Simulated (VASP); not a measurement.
Write the native input for VASP 6.6.1 that does the following.

- Task: single point
- Functional: PBE
- Potentials or basis: VASP PAW PBE potentials, release 64 (Co, O)
- Cutoff: 520 eV
- k mesh: 6 × 6 × 2
- Occupations: gaussian, width 0.1 eV
- Spin: collinear spin, typed start
- Starting moments: [0.78, 0.11, 0.11] μB
- Dipole correction: no
- Further INCAR settings: ALGO = Normal; EDIFF = 1e-06; NBANDS = 22

The structure of CoO2 lies in POSCAR:

```
CoO2
1.0
    2.4118435599     -1.3875259353      0.0000000000
    2.4118435599      1.3875259353      0.0000000000
   -1.5885917933      0.0000000000      8.3478301002
Co O
1 2
Direct
    0.0000000000      0.0000000000      0.0000000000
    0.6299362400      0.6299362400      0.8878767600
    0.3700637600      0.3700637600      0.1121232400
```

The cell comes from a database or a generator and needn't be the stable form of this composition.

One way to write it, as run:

INCAR

```
PREC = Accurate
ENCUT = 520
EDIFF = 1E-6
ISMEAR = 0
SIGMA = 0.1
LREAL = False
LASPH = True
NELM = 150
ALGO = Normal
ISIF = 2
LWAVE = False
LCHARG = False
ISPIN = 2
MAGMOM = 0.78 0.11 0.11
LORBIT = 11
LMAXMIX = 4
GGA = PE
NBANDS = 22
```

KPOINTS

```
regular mesh
0
Gamma
  6 6 2
```

Potentials or basis: VASP PAW PBE potentials, release 64 (Co, O).

The run is started by

```console
$ cat potpaw_PBE.64/Co/POTCAR potpaw_PBE.64/O/POTCAR > POTCAR
$ mpirun -np 1 vasp_std > vasp.out
```

It gave:

```json
{
  "Pressure": "3.3 GPa",
  "Largest force": "0.315 eV/Å",
  "Band gap on the k mesh": "none (metal or under the smearing width)",
  "Net moment": "1.00 μB per cell",
  "Site moments": "Co +0.76; O +0.10 μB",
  "Valence electrons inside the program's atomic spheres": "Co 8.52; O 4.95"
}
```

Caveat: the k mesh is coarse (spacing up to 0.44 Å⁻¹), so the values aren't converged; a cell with one magnetic atom can't hold antiferromagnetic order, which such compounds often take; semilocal functionals often make such compounds metallic where correlation or magnetic order opens a gap, which also shifts bond lengths.

Run time: 26 s on 1 thread of Intel(R) Xeon(R) 6975P-C (Granite Rapids), with other jobs on the host, peak memory 0.23 GiB.
